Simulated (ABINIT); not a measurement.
**CaS (Oldhamite) in ABINIT: the effect of functional**

The system is CaS (Oldhamite).

```
Ca S
1.0
     0.00000    2.84300    2.84300
     2.84300    0.00000    2.84300
     2.84300    2.84300    0.00000
Ca S
1 1
Cartesian
  0.0000 0.0000 0.0000
  2.8430 2.8430 2.8430
```

Alike in all runs:

- Program: ABINIT 10.8.3 (patched build)
- Task: single point
- Potentials or basis: SPMS NC PBE v1.0
- Cutoff: 490 eV
- k mesh: 6 × 6 × 6
- Occupations: fixed
- Spin: no spin polarisation

| functional | gap on the mesh (eV) | pressure (GPa) |
| --- | --- | --- |
| PBE0 | 4.08 | 0.1 |
| PBEsol | 2.22 | -1.7 |
| HSE06 | ? | ? |

Task: What does the run with functional HSE06 give?

Result: gap on the mesh 3.38 eV; pressure 0.2 GPa.

Caveats: the potentials were made for another functional, which shifts forces and pressure; Libxc's HSE differs a little from that of other programs (some runs).

A k mesh can miss the band edges.

Runs at the PBE level aren't shown here.

Wall times with 2 atoms in the input: PBEsol single point, 1.5 s; PBE0 single point, 17 min; HSE06 single point, 18 min. They ran on 8 MPI ranks of Arm Neoverse V1. Each time covers all that its run computed. The hosts were shared with other jobs, which can slow a run.
